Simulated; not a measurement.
# K2SnHgTe4: the band gap up the ladder of functionals

An exercise on one series of results from a longer session: the logs are not shown, and one member is left open.

The runs shown are made with an electronic-structure code. PAW datasets, plane waves. Calculated at 0 K for a non-magnetic cell.

## The cell

The cell was relaxed beforehand with r2SCAN.

The symmetry is I-42m (No. 121, tetragonal); conventional cell a = 8.707 Å, c = 7.420 Å, 35.16 Å³ an atom. K has 8 Te at 3.67–3.76 Å and 2 K at 3.71 Å; Sn has 4 Te at 2.78 Å; Hg has 4 Te at 2.90 Å; Te has 1 Sn at 2.78 Å and 1 Hg at 2.90 Å and 4 K at 3.67–3.76 Å.

Structure file:

```cif
data_structure
_symmetry_space_group_name_H-M 'I-42m'
_symmetry_Int_Tables_number 121
_cell_length_a 8.7070
_cell_length_b 8.7070
_cell_length_c 7.4203
_cell_angle_alpha 90.000
_cell_angle_beta 90.000
_cell_angle_gamma 90.000
_cell_volume 562.55
loop_
_atom_site_label
_atom_site_type_symbol
_atom_site_symmetry_multiplicity
_atom_site_Wyckoff_symbol
_atom_site_fract_x
_atom_site_fract_y
_atom_site_fract_z
_atom_site_occupancy
K1 K 4 c 0.00000 0.50000 0.00000 1
Sn1 Sn 2 a 0.00000 0.00000 0.00000 1
Hg1 Hg 2 b 0.00000 0.00000 0.50000 1
Te1 Te 8 i 0.17492 0.82508 0.76251 1
```

Set-up of the first run:

input.yaml reads:

```yaml
crystal:
  lattice:
    - [-4.3534973971, 4.3534973971, 3.7101597487]
    - [4.3534973971, -4.3534973971, 3.7101597487]
    - [4.3534973971, 4.3534973971, -3.7101597487]
  atoms:
    - { symbol: K, position: [0.5, 0.0, 0.5] }
    - { symbol: K, position: [0.0, 0.5, 0.5] }
    - { symbol: Sn, position: [0.0, 0.0, 0.0] }
    - { symbol: Hg, position: [0.5, 0.5, 0.0] }
    - { symbol: Te, position: [0.5875896181, 0.9374363549, 0.0] }
    - { symbol: Te, position: [0.9374363549, 0.5875896181, 0.0] }
    - { symbol: Te, position: [0.0625636451, 0.0625636451, 0.6501532632] }
    - { symbol: Te, position: [0.4124103819, 0.4124103819, 0.3498467368] }
kpoints:
  mp_grid: { grid: [4, 4, 4] }
  band_path:
    path:
      - [[0.0, 0.0, 0.0], [-1.838465712019e-18, 1.838465712019e-18, 0.5], [-0.5, 0.5, 0.5], [0.0, 0.0, 0.0], [0.4315719046939, 0.4315719046939, -0.4315719046939]]
      - [[-0.4315719046939, 0.5684280953061, 0.4315719046939], [-0.5, 0.5, 0.5]]
      - [[-1.838465712019e-18, 1.838465712019e-18, 0.5], [0.25, 0.25, 0.25], [2.491775164957e-17, 0.5, -2.491775164957e-17], [0.0, 0.0, 0.0]]
    npoints: 10
hamiltonian:
  xc: pbe
scf:
  occupations: { method: fermi_dirac, width: 0.02 }
  n_extra_bands: 6
output:
  forces: true
  stress: true
  eigenvalues: true
  write_density: true
  write_potential: true
  elf: true
  volumetric_format: npy
```

On the command line:

```bash
dft run input.yaml --threads 4 --pin off --max-ram 5529MiB --backend cpu --events-out ev --progress --plain --runs-dir out
```

Steps of the session up to this table: PBE band path; r2SCAN at the same geometry; HSE06 at the same geometry; Single point with PBE+SOC; PBE0 at the same geometry.

One table of the session follows, with a row left open; its other results are not shown here.

| level | gap (eV) |
| --- | --- |
| PBE | ? |
| r2SCAN | 0.77 |
| HSE06 | 1.18 |
| PBE+SOC | 0.41 |
| PBE0 | 1.82 |

Estimate the missing values for PBE.

**Answer.** gap (eV): 0.52. In the column «gap (eV)» it lies between PBE+SOC (0.41) and r2SCAN (0.77).

What this shows: PBE+SOC gives the least gap, 0.41 eV, and PBE0 the largest, 1.82 eV. Against HSE06, PBE is short by 0.66 eV, at 44 % of it, and r2SCAN 65 %. PBE0 lies 0.64 eV above HSE06, which differs from it by screening the long-range exchange.

To keep in mind: Warnings in the runs' records: stress scf threshold loose, stress exchange threshold loose.

Timing: 5 timed runs behind this (inputs of 8 atoms) needed 16 s to 5.7 min of wall time each (median 80 s), on 4 threads of Arm Neoverse V2. For example: r2SCAN single point, 16 s; PBE band structure, 23 s; HSE06 single point, 5.4 min; PBE0 single point, 5.7 min. The times give a sense of scale, and aren't a controlled comparison. The hosts were shared, and the program was a development build.
